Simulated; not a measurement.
# LaBi: the cell at several levels of theory

An exercise on one series of results from a longer session: the logs are not shown, and one member is left open.

The COD entry's cell or inner coordinates are ideal or old and differ from later refinements, so a difference from it is no clean test against experiment.

The runs shown are made with an electronic-structure code. PAW datasets, plane waves, zero pressure. The values are computed, spin-unpolarised, and not measurements.

6 further runs of the same task are left out: 6 set aside as unsound or not needed.

### The structure to begin with

It is cubic, Fm-3m (No. 225); conventional cell a = 6.565 Å, 35.37 Å³ an atom. La has 6 Bi at 3.28 Å; Bi has 6 La at 3.28 Å.

Structure file:

```
La Bi
1.0
     0.00000    3.28250    3.28250
     3.28250    0.00000    3.28250
     3.28250    3.28250    0.00000
La Bi
1 1
Direct
  0.00000 0.00000 0.00000
  0.50000 0.50000 0.50000
```

The first run:

File input.yaml:

```yaml
crystal:
  lattice:
    - [0.0, 3.2825, 3.2825]
    - [3.2825, 0.0, 3.2825]
    - [3.2825, 3.2825, 0.0]
  atoms:
    - { symbol: La, position: [0.0, 0.0, 0.0] }
    - { symbol: Bi, position: [0.5, 0.5, 0.5] }
kpoints:
  mp_grid: { grid: [6, 6, 6] }
hamiltonian:
  xc: pbe
scf:
  occupations: { method: fermi_dirac, width: 0.02 }
relax:
  f_tol: 0.005
  cell: {}
```

Run with:

```
> dft run input.yaml --threads 2 --pin off --max-ram 4608MiB --backend cpu --events-out ev --progress --plain --runs-dir out
```

Steps of the session up to this table: Relaxing with PBE; r2SCAN: cell and atoms; Relaxing with PBEsol; Relaxation with LDA; HSE06: cell and atoms.

One table of the session follows, with a row left open; its other results are not shown here.

It belongs to the step «The cells side by side». 

```
 level  a (Å)  volume (Å³/atom)
   PBE  6.663            36.982
r2SCAN  6.663            36.982
PBEsol  6.561            35.310
   LDA      ?                 ?
 HSE06  6.632            36.468
```

Q: Estimate the row for LDA from the others.

**Answer.** a (Å): 6.507; volume (Å³/atom): 34.437. In the column «a (Å)» it is the lowest.

From the start to the first minimum the volume moved by +4.6 %. The volume spreads over 7.4 % between the levels. The meshes differ: PBE 6×6×6, r2SCAN 6×6×6, PBEsol 6×6×6, LDA 6×6×6, HSE06 4×4×4.

To keep in mind: Warnings in the runs' records: filled band counts differ across k points.

Wall times with 2 atoms in the input: LDA relaxation, 9.1 s; PBEsol relaxation, 9.8 s; PBE relaxation, 11 s; r2SCAN relaxation, 16 s; HSE06 relaxation, 2.9 min. They ran on 2 threads of AMD EPYC (Zen 3). This isn't a like-for-like benchmark. The hosts were shared, and the program was a development build.
